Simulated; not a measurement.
Density of states of CoCl₂ (R-3m, a = 3.495 Å, b = 3.495 Å, c = 18.681 Å, α = 90.00°, β = 90.00°, γ = 120.00°), in states per eV and primitive cell, averaged over bins of 0.5 eV. The calculation used DFT PBE+D3(BJ), scalar-relativistic, plane waves, PAW.

Settings: cutoff 420 eV, Γ-centred mesh 12×12×12 on the computed 3-atom cell, Gaussian smearing of 0.02 eV; collinear spin from starting moments 2.75 0.2 0.2 μB.

The cell is relaxed at this level. The states (both spins) are summed by tetrahedra on a 18×18×18 mesh at the self-consistent density. Energies are bin centres; the table starts no lower than −8 eV and ends at 6 eV, or lower where the solved bands end.

The gap is 0.33 eV at this level, with the zero inside it.

```tsv
E − E_F (eV)	total	Co 3d down	Cl 3p up	Co 3d up	Cl 3p down	Co 4s up	Co 4s down
-5.90	0.84	0.01	0.50	0.06	0.12	0.11	0.03
-5.40	2.39	0.05	0.95	0.18	0.81	0.15	0.16
-4.90	4.13	0.10	1.58	0.50	1.70	0.02	0.10
-4.40	4.23	0.07	1.79	1.64	0.63	0.02	0.01
-3.90	2.27	0.12	0.70	0.36	1.01	0.01	0.01
-3.40	5.39	0.62	1.34	0.42	2.91	0.01	0.01
-2.90	4.44	0.22	1.13	1.45	1.56	0.01	0.00
-2.40	1.93	0.09	0.45	0.30	1.06	0.00	0.00
-1.90	3.96	0.01	0.67	2.91	0.33	0.02	0.00
-1.40	0.55	0.00	0.16	0.38	0.00	0.00	0.00
-0.90	4.07	0.75	1.77	1.45	0.04	0.00	0.01
-0.40	3.80	2.89	0.36	0.24	0.26	0.00	0.01
0.10	1.25	1.19	0.00	0.00	0.04	0.00	0.01
0.60	0.75	0.68	0.00	0.00	0.06	0.00	0.00
1.10	0.72	0.55	0.00	0.00	0.14	0.00	0.00
1.60	3.28	2.46	0.00	0.00	0.75	0.00	0.00
2.10	0.00	0.00	0.00	0.00	0.00	0.00	0.00
2.60	0.00	0.00	0.00	0.00	0.00	0.00	0.00
3.10	0.00	0.00	0.00	0.00	0.00	0.00	0.00
3.60	0.00	0.00	0.00	0.00	0.00	0.00	0.00
4.10	0.02	0.00	0.00	0.00	0.00	0.01	0.00
4.60	0.18	0.00	0.02	0.00	0.00	0.08	0.02
5.10	0.80	0.00	0.11	0.00	0.02	0.33	0.09
5.60	1.82	0.00	0.22	0.00	0.10	0.63	0.30
```

The columns after the total are the main Löwdin projections on the occupied valence shells of the potentials; 2 others are left out. The rest of the total lies in those, in shells that are empty in the free atom, which aren't projected, and between the atoms.

The cell holds one magnetic atom, so it can only be ferromagnetic; an antiferromagnetic order may lie lower. An atom lies near a switch of its D3 coefficient C6 between reference coordination numbers, so the dispersion energy changes steeply there and can make or shift the minimum.

Only this magnetic start was tried.

Cost: 1 run of about 1.9 core-minutes, on Arm Neoverse V1 (shared hosts).